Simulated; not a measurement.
# Li2O: the effect of functional

Li2O:

```
CELL_PARAMETERS angstrom
0.00000 2.27935 2.27935
2.27935 0.00000 2.27935
2.27935 2.27935 0.00000
ATOMIC_POSITIONS crystal
O 0.00000 0.00000 0.00000
Li 0.25000 0.25000 0.25000
Li 0.75000 0.75000 0.75000
```

The cell comes from a database or a generator and needn't be the stable form of this composition.

The cell isn't the ideal one: volume scaled by 0.94.

Alike in all runs:

```yaml
Program: an electronic-structure code
Task: single point
Potentials_or_basis: all-electron LAPW, scalar-relativistic
Basis_error_allowed: 0.002 eV/atom
k_mesh: 10 × 10 × 10
Occupations: fermi-dirac, width 0.05 eV
Spin: no spin polarisation
```

```csv
functional,cutoff,gap on the mesh (eV),pressure (GPa)
LDA,264 eV (chosen from the basis error),?,?
PBEsol,264 eV (chosen from the basis error),4.90,1.1
r2SCAN,265 eV (chosen from the basis error),5.79,0.8
```

Task: What does the run with functional LDA give?

Result: gap on the mesh 4.88 eV; pressure -3.6 GPa.

A k mesh can miss the band edges.

Wall-clock times with 3 atoms in the input: PBEsol single point, 1.3 s; LDA single point, 1.3 s; r2SCAN single point, 1.6 s. They ran on 2 threads of Intel Xeon 6975P-C (Granite Rapids). Each time covers all that its run computed. The hosts were shared with other jobs. The program was a development build.
